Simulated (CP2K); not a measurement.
Crystal: NaBi.

```
Bi Na
1.0
     3.40520    0.00000    0.00000
     0.00000    3.40520    0.00000
     0.00000    0.00000    4.86714
Bi Na
1 1
Cartesian
  0.0000 0.0000 0.0000
  1.7026 1.7026 2.4336
```

The cell is a database's computed one.

Base run:

```yaml
Program: CP2K 2026.2
Functional: PBEsol
Dispersion: D3(BJ)+ATM
Potentials_or_basis: POTENTIAL_UZH Bi GTH-PBE-q5, Na GTH-PBE-q9; TZVP-MOLOPT-PBE-GTH basis
Density_cutoff: 18368 eV
k_mesh: 8 × 8 × 6
Occupations: fermi-dirac, width 0.05 eV
Spin: no spin polarisation
```

Its results: band gap on the k mesh none (metal or under the smearing width); pressure -1.3 GPa.

Problem. The run is repeated on the same cell with these changes: dispersion from D3(BJ)+ATM to D3. What comes out?

Solution. Band gap on the k mesh none (metal or under the smearing width); pressure -0.3 GPa.

Caveats: the potentials were made for another functional, which shifts forces and pressure; spin-orbit coupling is left out, which moves the levels of the heavy elements; the basis of atomic orbitals isn't converged, which shifts pressures, moduli and gaps; pairwise dispersion overbinds metals, which lowers pressure and volume.

Timing: of two timed runs behind this (inputs of 2 atoms), the shorter needed 19 s of wall time and the longer 24 s, on one thread of Arm Neoverse V2. For example: PBEsol+D3 single point, 19 s. Launch command: `OMP_NUM_THREADS=1 cp2k.psmp -i nabi_scf.inp -o nabi_scf.out`. The hosts were shared with other jobs.
